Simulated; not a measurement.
Set up this calculation, as the native input.

```
Task                : single point
Functional          : PBE
Potentials or basis : built-in PAW
Cutoff              : 420 eV (not typed: the program's choice for these potentials)
k mesh              : 7 × 7 × 4
Occupations         : gaussian, width 0.013 eV
Spin                : collinear spin, ferromagnetic start
Starting moments    : [0.0, 0.0, 3.0, 3.0, 0.0, 0.0] μB
```

NaFeAs:

```
CELL_PARAMETERS angstrom
3.87677 0.00000 0.00000
0.00000 3.87677 0.00000
0.00000 0.00000 7.32217
ATOMIC_POSITIONS crystal
As 0.00000 0.50000 0.78628
As 0.50000 0.00000 0.21372
Fe 0.50000 0.50000 0.00000
Fe 0.00000 0.00000 0.00000
Na 0.50000 0.00000 0.64282
Na 0.00000 0.50000 0.35718
```

The cell is a database's computed one.

These files were run (other wordings do the same):

input.yaml

```yaml
crystal:
  lattice:
    - [3.87676772, 0.0, 0.0]
    - [0.0, 3.87676772, 0.0]
    - [0.0, 0.0, 7.32216623]
  atoms:
    - { symbol: As, position: [0.0, 0.5, 0.78628083] }
    - { symbol: As, position: [0.5, 0.0, 0.21371917] }
    - { symbol: Fe, position: [0.5, 0.5, 0.0], spin: 3.0 }
    - { symbol: Fe, position: [0.0, 0.0, 0.0], spin: 3.0 }
    - { symbol: Na, position: [0.5, 0.0, 0.6428157] }
    - { symbol: Na, position: [0.0, 0.5, 0.3571843] }
hamiltonian:
  xc: pbe
  pseudopotentials: { kind: paw }
magnetization:
  spin_polarized: true
kpoints:
  mp_grid: { grid: [7, 7, 4] }
scf:
  occupations: { method: gaussian, width: 0.013 }
output:
  forces: true
  stress: true
  eigenvalues: true
  write_density: true
  write_potential: true
  elf: true
  volumetric_format: npy
```

Potentials or basis: built-in PAW.

Launch:

```console
$ dft run input.yaml --threads 2 --pin off --max-ram 5632MiB --backend cpu --events-out ev --progress --plain --runs-dir out
```

Results of the run:

```
Pressure               : -2.1 GPa
Largest force          : 0.464 eV/Å
Band gap on the k mesh : none (metal or under the smearing width)
Net moment             : 4.54 μB per cell
Absolute moment        : 5.04 μB per cell
Site moments           : As -0.06; Fe +2.28; Na +0.01 μB
```

Caveat: only a ferromagnetic start was run, and an antiferromagnetic order may lie lower in energy.

Run time: 21 s on 2 threads of Arm Neoverse V1 (shared host), peak memory 0.57 GiB.
